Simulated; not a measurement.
# VH2 (Fm-3m): reference runs

Aim: a first look at VH2 with PBE, on the cell as given and on a disturbed one.

All numbers are computed with an electronic-structure code; they aren't measurements. Logs are shortened: lines on timing, memory, paths and dates and some standing lists are left out, and cuts for length are marked.

### 1 Starting point

Symmetry: Fm-3m, No. 225, cubic system. The conventional cell has a = 4.271 Å, b = 4.271 Å, c = 4.271 Å, α = 90.00°, β = 90.00°, γ = 90.00°. V (site symmetry m-3m) has 8 H at 1.85 Å as nearest neighbours. Around H (site symmetry -43m) lie 4 V at 1.85 Å.

### 2 Single point, PBE, collinear spin, ferromagnetic start

Contents of input.yaml:

```yaml
crystal:
  lattice:
    - [0.0, 2.1355, 2.1355]
    - [2.1355, 0.0, 2.1355]
    - [2.1355, 2.1355, 0.0]
  atoms:
    - { symbol: V, position: [0.0, 0.0, 0.0], spin: 2.0 }
    - { symbol: H, position: [0.75, 0.75, 0.75] }
    - { symbol: H, position: [0.25, 0.25, 0.25] }
hamiltonian:
  xc: pbe
  pseudopotentials: { kind: paw }
magnetization:
  spin_polarized: true
kpoints:
  mp_grid: { grid: [11, 11, 11] }
scf:
  occupations: { method: fermi_dirac, width: 0.05 }
output:
  forces: true
  stress: true
  eigenvalues: true
```

Potentials or basis: built-in PAW.

On the command line:

```console
> dft run input.yaml --threads 2 --pin off --max-ram 5120MiB --backend cpu --events-out ev --progress --plain --runs-dir out
```

Standard output:

```text
Warning: RAYON_NUM_THREADS=2 ignored (pool sized by the plan → 2); use --threads N
Engine: dft, aarch64-unknown-linux-gnu
Pseudopotentials: kind: paw
Pseudopotential: V, paw, valence charge 13, recommended cutoff 420 eV (normal), V.paw
Pseudopotential: H, paw, valence charge 1, recommended cutoff 420 eV (normal), H.paw
Functional definition: PBE
  parameter kappa = 0.804
  parameter beta = 0.06672455060314922
  exchange = pbe_x(kappa = kappa, mu = beta*pi^2/3)
  correlation = pbe_c(beta = beta)
Crystal: 3 atoms, lattice volume = 19.477 Å³
Basis set: ecut = 420 eV, 339 PW (Γ), exchange–correlation on 48×48×48 points (8 copies of the dense FFT grid, shifted against one another)
Bands: 13, of which v1, the nominal top of the filled ones, is band 8 counted from 1 (7 counted from 0)
Symmetry: 48 space group operations
Space group: Fm-3m (ITA 225), of the structure as read, at distance tolerance 2.7e-5 Å
Magnetic group: BNS 225.116 (UNI 1618), of the structure as read, at distance tolerance 2.7e-5 Å
k-points: 56 of 1331
Non-local potential: V, projectors of the file, l = 0: 3, l = 1: 2, l = 2: 3, l = 3: 1
Non-local potential: H, projectors of the file, l = 0: 2, l = 1: 1
PAW form: soft (Blöchl's): semilocal exchange-correlation on the pseudo side does not see the compensation charge
PAW one-centre angular grid: V, 590 points (default); XC on 64 Gauss nodes
PAW one-centre angular grid: H, 110 points (default); XC on 64 Gauss nodes
Initial density: superposition of atomic densities (chi_scale 0.1, normalization cell, long waves kept (reshape's long-wave potential 0.00 eV rms))
Starting moments: Σ|m| = 2 μB on 1 of 3 sites
Initial wavefunctions: pseudopotential atomic-orbital guess
Functional: x = pbe(κ = 0.804, μ = 0.2195149727645171), c = pbe(β = 0.06672455060314922)
SCF iter   1: F=—  HF=-2946.583432 eV  |F-HF|=—  |Δ(HF+E_count)|=         —  Δρ=1.68e-1 (↑1.68e-1 ↓7.38e-2)  dr2=3.66e0  dr2_m=2.09e0  M=0.230 μB ∫|m|=0.261 μB  β_m=0.30  ethr=3.10e-3  ⟨swp⟩=3.9  Hψ=6643  notcnv=0
Mixer restart at iter 1: flushing history
preconditioner: auto → none  [metal: Δε(μ)=0.026 eV  Ē_g=10.016 eV  σ=0.050 eV  W_gap=0.13  n_scr=8 (ndim 8)  ℏωp=22.3 eV  f_vac=0.000  D(μ)=1.55/eV (n_scr^D=14)  sad-step TF]
SCF iter   2: F=—  HF=-2945.043110 eV  |F-HF|=—  |Δ(HF+E_count)|=    1.54e0  Δρ=1.05e-1 (↑1.05e-1 ↓6.07e-2)  dr2=1.15e0  dr2_m=1.04e0  M=0.217 μB ∫|m|=0.245 μB  β_m=0.55  ethr=3.10e-3  ⟨swp⟩=3.0  Hψ=3657  notcnv=0  defer=54
SCF iter   3: F=—  HF=-2944.665077 eV  |F-HF|=—  |Δ(HF+E_count)|=   3.78e-1  Δρ=2.07e-2 (↑2.07e-2 ↓1.76e-2)  dr2=9.12e-3  dr2_m=6.37e-2  M=0.112 μB ∫|m|=0.127 μB  β_m=0.64  ethr=3.10e-3  ⟨swp⟩=2.2  Hψ=2427  notcnv=0  defer=54
SCF iter   4: F=—  HF=-2944.767985 eV  |F-HF|=—  |Δ(HF+E_count)|=   1.03e-1  Δρ=4.92e-3 (↑2.21e-3 ↓4.92e-3)  dr2=3.01e-3  dr2_m=1.73e-3  M=0.048 μB ∫|m|=0.055 μB  β_m=0.82  ethr=6.08e-5  ⟨swp⟩=2.3  Hψ=3797  notcnv=0  defer=27
SCF iter   5: F=—  HF=-2944.772140 eV  |F-HF|=—  |Δ(HF+E_count)|=   4.16e-3  Δρ=1.60e-3 (↑1.60e-3 ↓1.10e-3)  dr2=1.23e-3  dr2_m=3.36e-5  M=0.017 μB ∫|m|=0.018 μB  β_m=0.77  ethr=2.01e-5  ⟨swp⟩=2.1  Hψ=2661  notcnv=0  defer=27
SCF iter   6: F=—  HF=-2944.772403 eV  |F-HF|=—  |Δ(HF+E_count)|=   2.63e-4  Δρ=6.95e-4 (↑6.95e-4 ↓4.22e-4)  dr2=2.03e-5  dr2_m=5.46e-5  M=0.014 μB ∫|m|=0.015 μB  β_m=0.89  ethr=8.20e-6  ⟨swp⟩=2.9  Hψ=2533  notcnv=0  defer=27
SCF iter   7: F=—  HF=-2944.772452 eV  |F-HF|=—  |Δ(HF+E_count)|=   4.86e-5  Δρ=4.65e-4 (↑4.65e-4 ↓2.43e-4)  dr2=7.73e-5  dr2_m=5.21e-6  M=0.005 μB ∫|m|=0.005 μB  β_m=0.90  ethr=1.35e-7  ⟨swp⟩=2.0  Hψ=2314  notcnv=0  defer=27
SCF iter   8: F=—  HF=-2944.772445 eV  |F-HF|=—  |Δ(HF+E_count)|=   7.57e-6  Δρ=2.01e-5 (↑1.73e-5 ↓2.01e-5)  dr2=3.25e-8  dr2_m=4.99e-8  M=0.000 μB ∫|m|=0.000 μB  β_m=0.95  ethr=1.35e-7  ⟨swp⟩=2.0  Hψ=2344  notcnv=0  defer=27
SCF iter   9: F=—  HF=-2944.772445 eV  |F-HF|=—  |Δ(HF+E_count)|=   4.56e-8  Δρ=5.35e-6 (↑5.35e-6 ↓2.25e-6)  dr2=2.24e-9  dr2_m=2.29e-9  M=0.000 μB ∫|m|=0.000 μB  β_m=0.98  ethr=2.17e-10  ⟨swp⟩=2.0  Hψ=2320  notcnv=0  defer=27
SCF iter  10: F=—  HF=-2944.772445 eV  |F-HF|=—  |Δ(HF+E_count)|=   3.78e-9  Δρ=1.40e-6 (↑1.40e-6 ↓9.38e-7)  dr2=9.23e-10  dr2_m=4.01e-11  M=0.000 μB ∫|m|=0.000 μB  β_m=0.99  ethr=1.50e-11  ⟨swp⟩=2.0  Hψ=2312  notcnv=0  defer=27
SCF iter  11: F=-2944.772445 eV  HF=-2944.772445 eV  |F-HF|=9.09e-12  |Δ(HF+E_count)|=  4.87e-11  Δρ=1.52e-7 (↑1.52e-7 ↓7.34e-8)  dr2=9.67e-12  dr2_m=4.55e-13  M=-0.000 μB ∫|m|=0.000 μB  ethr=6.15e-12  ⟨swp⟩=1.9  Hψ=4469  notcnv=0
SCF 1 converged in 11 iterations: F = -2944.772445 eV  dr2 = 9.67e-12
WARN: the starting moments were not kept: the SCF closed with an absolute magnetisation of 2.9e-6 μB, where they sum to 2 μB in size (1 site). That is at most 0.1 of that sum. Measured as dr2_m measures the in/out step, that magnetisation stands 6.0e-12 eV from none, at or under the dr2_threshold of 1.0e-7 eV: it is no larger than a step whose dr2_m would equal this threshold. The system may hold no moment; this SCF shows only that its start led to no more than that. To try another start: raise the starting moments (crystal.atoms[].spin, magnetization.per_species, magnetization.initial_magnetization, or on a non-collinear deck that types none of these the spinor_matrix: blocks that start its atoms; where the total moment is fixed, keep their sum and leave initial_magnetization as it is; typed ones take the place of any that the run laid by itself, positive ones on a crystal's lanthanoids without a Hubbard term where scf.initial_density.shell_occupations: [] is typed) or, if the notice of its spin-set hold's release reads "site moments contracting" or "site moments show no strong build", lengthen the hold (scf.mixing.spin_hold: { on: { confirm: 4 } }). Each may lead to a state that holds a moment. A second SCF, from the converged charge density, with the starting moments and any scf.initial_density.shell_occupations laid on it anew, would have followed, and was not run: the deck does not ask for one (magnetization.retry_lost_moments is false, the default). To let it run, set magnetization.retry_lost_moments: true and run the deck again, where that key's refused combinations let it; where memory then withholds it, that run's warning says so.
SCF converged after 11 iterations
Magnetization: -0.0000 μB (7.5000 up, 7.5000 down)
Absolute magnetization: 0.0000 μB (∫|ρ↑−ρ↓|, with the PAW one-centre terms)
Spin contamination: 0.0000 ħ² per cell (⟨S²⟩ above its minimum at these occupations)
Per-site moments (μB) at R_I (Å): [(-1.9143305424521035e-6, 0.7628763655349383), (5.8683448542482874e-8, 0.7628763655349383), (5.868344853439045e-8, 0.7628763655349383)]
Free energy (F): -2944.772445 eV
Harris-Foulkes:  -2944.772445 eV  (|F-HF|=9.09e-12)
Internal energy: -2944.759918 eV  (E = F + TS)
E sigma→0 (E₀):  -2944.766181 eV
Entropy (-TS):   -0.012527 eV (-4.176 meV/atom)
Fermi energy:    13.059523 eV
--- Per-component energies (eV) ---
  E_band       = -193.643527
  E_kinetic    = 365.170431
  E_local      = -1089.761085  (includes V_loc(G=0)·N_el)
  E_nonlocal   = -42.732133
  E_hartree    = 481.593156
  E_xc         = -149.253383
  E_vxc        = -189.811287  (∫ρ·V_xc dr)
  E_paw        = -1114.159417  (= ΣΔE_a)
  E_vpaw       = -199.693323  (= ΣTr[D̂ρ^β])
  E_aug_tail   = -0.002311  (compensation charges beyond the density's cutoff)
  E_ewald      = -1395.615175
  E_smearing   = -0.012527  (= −TS)
  E_closure    = 0.000000  (closes the sum)
  Σ components = -2944.772445   (vs F -2944.772445, Δ=0.00e0)
--- Forces (eV/Å), atoms counted from 1 ---
  atom   1  V     -0.00000000     0.00000000    -0.00000000
  atom   2  H     -0.00000000     0.00000000     0.00000000
  atom   3  H      0.00000000    -0.00000000    -0.00000000
  max |Σ_I F_I| component: 5.78e-19 eV/Å
--- Stress (GPa, compression-positive) ---
       -6.910947       0.000000       0.000000
       -0.000000      -6.910947      -0.000000
        0.000000      -0.000000      -6.910947
  P = ⅓ Tr σ = -6.9109 GPa (-69.109 kbar)
--- Band table (eV; the first three rows and the last of 112) ---
  k-point 0 ↑: bands = ["-51.5231", "-25.2209", "-25.2209", "-25.2209", "1.7187", "12.1115", "12.1115", "12.1115", "13.7660", "13.7660", "14.0980", "28.6485", "30.1663"]
  k-point 1 ↑: bands = ["-51.5194", "-25.2474", "-25.2243", "-25.2243", "1.9321", "11.1674", "12.1904", "12.1904", "13.7236", "13.7236", "15.1504", "26.8460", "29.7730"]
  k-point 2 ↑: bands = ["-51.5095", "-25.3179", "-25.2333", "-25.2333", "2.5409", "9.8494", "12.3556", "12.3556", "13.6799", "13.6799", "16.6836", "24.5259", "28.1333"]
  k-point 55 ↓: bands = ["-51.4616", "-25.4471", "-25.4262", "-25.3280", "6.8872", "7.0801", "10.4958", "13.4039", "14.5092", "16.2067", "16.4852", "19.4073", "20.4663"]
```

It took 1.9 s on 2 threads of Arm Neoverse V2, shared host; peak memory 0.29 GiB.

What came out:

| Item | Value |
| --- | --- |
| Free energy | -2944.7724 eV |
| Pressure | -6.9 GPa |
| Band gap on the k mesh | none (metal or under the smearing width) |
| Net moment | 0.00 μB per cell |
| Absolute moment | 0.00 μB per cell |

Caveat: the pressure holds a Pulay correction of +0.3 GPa for the finite cutoff; the starting moments weren't kept.

### 3 Single point, PBE, collinear spin, ferromagnetic start (atoms moved at random, drawn with an rms of 0.05 Å)

input.yaml, as its differences from that of step 2:

```diff
@@ -6,5 +6,5 @@
   atoms:
-    - { symbol: V, position: [0.0, 0.0, 0.0], spin: 2.0 }
-    - { symbol: H, position: [0.75, 0.75, 0.75] }
-    - { symbol: H, position: [0.25, 0.25, 0.25] }
+    - { symbol: V, position: [-0.009026, -0.013164, 0.020487], spin: 2.0 }
+    - { symbol: H, position: [0.746807, 0.738348, 0.750597] }
+    - { symbol: H, position: [0.23317, 0.26254, 0.255421] }
 hamiltonian:
```

Potentials or basis: built-in PAW.

On the command line:

```console
> dft run input.yaml --threads 2 --pin off --max-ram 5120MiB --backend cpu --events-out ev --progress --plain --runs-dir out
```

Standard output:

```text
Warning: RAYON_NUM_THREADS=2 ignored (pool sized by the plan → 2); use --threads N
Engine: dft, aarch64-unknown-linux-gnu
Pseudopotentials: kind: paw
Pseudopotential: V, paw, valence charge 13, recommended cutoff 420 eV (normal), V.paw
Pseudopotential: H, paw, valence charge 1, recommended cutoff 420 eV (normal), H.paw
Functional definition: PBE
  parameter kappa = 0.804
  parameter beta = 0.06672455060314922
  exchange = pbe_x(kappa = kappa, mu = beta*pi^2/3)
  correlation = pbe_c(beta = beta)
Crystal: 3 atoms, lattice volume = 19.477 Å³
Basis set: ecut = 420 eV, 339 PW (Γ), exchange–correlation on 48×48×48 points (8 copies of the dense FFT grid, shifted against one another)
Bands: 13, of which v1, the nominal top of the filled ones, is band 8 counted from 1 (7 counted from 0)
Symmetry: 1 space group operations
Space group: P1 (ITA 1), of the structure as read, at distance tolerance 2.7e-5 Å
Magnetic group: BNS 1.1 (UNI 1), of the structure as read, at distance tolerance 2.7e-5 Å
k-points: 666 of 1331 (time reversal used)
Non-local potential: V, projectors of the file, l = 0: 3, l = 1: 2, l = 2: 3, l = 3: 1
Non-local potential: H, projectors of the file, l = 0: 2, l = 1: 1
PAW form: soft (Blöchl's): semilocal exchange-correlation on the pseudo side does not see the compensation charge
PAW one-centre angular grid: V, 590 points (default); XC on 64 Gauss nodes
PAW one-centre angular grid: H, 110 points (default); XC on 64 Gauss nodes
Initial density: superposition of atomic densities (chi_scale 0.1, normalization cell, long waves kept (reshape's long-wave potential 0.00 eV rms))
Starting moments: Σ|m| = 2 μB on 1 of 3 sites
Initial wavefunctions: pseudopotential atomic-orbital guess
Functional: x = pbe(κ = 0.804, μ = 0.2195149727645171), c = pbe(β = 0.06672455060314922)
SCF iter   1: F=—  HF=-2946.566531 eV  |F-HF|=—  |Δ(HF+E_count)|=         —  Δρ=1.68e-1 (↑1.68e-1 ↓7.38e-2)  dr2=3.66e0  dr2_m=2.09e0  M=0.232 μB ∫|m|=0.263 μB  β_m=0.30  ethr=3.10e-3  ⟨swp⟩=3.9  Hψ=78380  notcnv=0
Mixer restart at iter 1: flushing history
preconditioner: auto → none  [metal: Δε(μ)=0.005 eV  Ē_g=10.010 eV  σ=0.050 eV  W_gap=0.03  n_scr=8 (ndim 8)  ℏωp=22.3 eV  f_vac=0.000  D(μ)=1.55/eV (n_scr^D=14)  sad-step TF]
[... 14 lines left out ...]
SCF converged after 12 iterations
Magnetization: 0.0000 μB (7.5000 up, 7.5000 down)
Absolute magnetization: 0.0000 μB (∫|ρ↑−ρ↓|, with the PAW one-centre terms)
Spin contamination: 0.0000 ħ² per cell (⟨S²⟩ above its minimum at these occupations)
Per-site moments (μB) at R_I (Å): [(1.0987921656708774e-6, 0.736770924643304), (1.0287711151882201e-7, 0.742677178915728), (1.0305574453996895e-7, 0.736770924643304)]
Free energy (F): -2944.754436 eV
Harris-Foulkes:  -2944.754436 eV  (|F-HF|=2.09e-11)
Internal energy: -2944.741948 eV  (E = F + TS)
E sigma→0 (E₀):  -2944.748192 eV
Entropy (-TS):   -0.012488 eV (-4.163 meV/atom)
Fermi energy:    13.055761 eV
--- Per-component energies (eV) ---
  E_band       = -193.661793
  E_kinetic    = 365.222613
  E_local      = -1090.084252  (includes V_loc(G=0)·N_el)
  E_nonlocal   = -42.715381
  E_hartree    = 481.727872
  E_xc         = -149.262362
  E_vxc        = -189.823108  (∫ρ·V_xc dr)
  E_paw        = -1114.172862  (= ΣΔE_a)
  E_vpaw       = -199.714996  (= ΣTr[D̂ρ^β])
  E_aug_tail   = -0.002264  (compensation charges beyond the density's cutoff)
  E_ewald      = -1395.455312
  E_smearing   = -0.012488  (= −TS)
  E_closure    = 0.000000  (closes the sum)
  Σ components = -2944.754436   (vs F -2944.754436, Δ=0.00e0)
--- Forces (eV/Å), atoms counted from 1 ---
  atom   1  V     -0.04280019    -0.35403633     0.26531583
  atom   2  H      0.23235743     0.11530966    -0.06234518
  atom   3  H     -0.18955718     0.23872667    -0.20297057
  max |Σ_I F_I| component: 7.00e-8 eV/Å
--- Stress (GPa, compression-positive) ---
       -6.588213      -0.663335       0.583531
       -0.663335      -6.672177      -2.055996
        0.583531      -2.055996      -6.598788
  P = ⅓ Tr σ = -6.6197 GPa (-66.197 kbar)
--- Band table (eV; the first three rows and the last of 1332) ---
  k-point 0 ↑: bands = ["-51.5239", "-25.2267", "-25.2217", "-25.2179", "1.7185", "12.0099", "12.1052", "12.1280", "13.7635", "13.7640", "14.2068", "28.6181", "30.0837"]
  k-point 1 ↑: bands = ["-51.5202", "-25.2503", "-25.2281", "-25.2213", "1.9326", "11.1223", "12.1741", "12.2055", "13.7201", "13.7216", "15.2166", "26.8618", "29.6820"]
  k-point 2 ↑: bands = ["-51.5103", "-25.3209", "-25.2374", "-25.2303", "2.5436", "9.8218", "12.3486", "12.3641", "13.6708", "13.6813", "16.7346", "24.5572", "28.0449"]
  k-point 665 ↓: bands = ["-51.4759", "-25.5342", "-25.2819", "-25.2720", "5.3353", "7.4878", "11.9837", "12.3611", "14.4194", "14.6639", "17.0539", "20.8255", "24.9807"]
```

Wall time 22 s (2 threads of Arm Neoverse V2, shared host); peak memory 0.66 GiB.

Results:

| Item | Value |
| --- | --- |
| Free energy | -2944.7544 eV |
| Pressure | -6.6 GPa |
| Largest force | 0.444 eV/Å |
| Band gap on the k mesh | none (metal or under the smearing width) |
| Net moment | 0.00 μB per cell |
| Absolute moment | 0.00 μB per cell |

Forces on the atoms (eV/Å):
```
V   -0.043 -0.354  0.265
H    0.232  0.115 -0.062
H   -0.190  0.239 -0.203
```

Levels at points of the mesh, in eV from the Fermi level:
Spin up:
```tsv
k point	band 4	band 5	band 6	band 7	band 8	band 9	band 10	band 11
(0.00, 0.00, 0.00)	-38.27	-11.34	-1.05	-0.95	-0.93	0.71	0.71	1.15
```
Spin down:
| k point | band 3 | band 4 | band 5 | band 6 | band 7 | band 8 | band 9 | band 10 | band 11 | band 12 |
| --- | --- | --- | --- | --- | --- | --- | --- | --- | --- | --- |
| (0.00, 0.00, 0.00) | -38.28 | -38.27 | -11.34 | -1.05 | -0.95 | -0.93 | 0.71 | 0.71 | 1.15 | 15.56 |

Caveat: the pressure holds a Pulay correction of +0.3 GPa for the finite cutoff; the starting moments weren't kept.
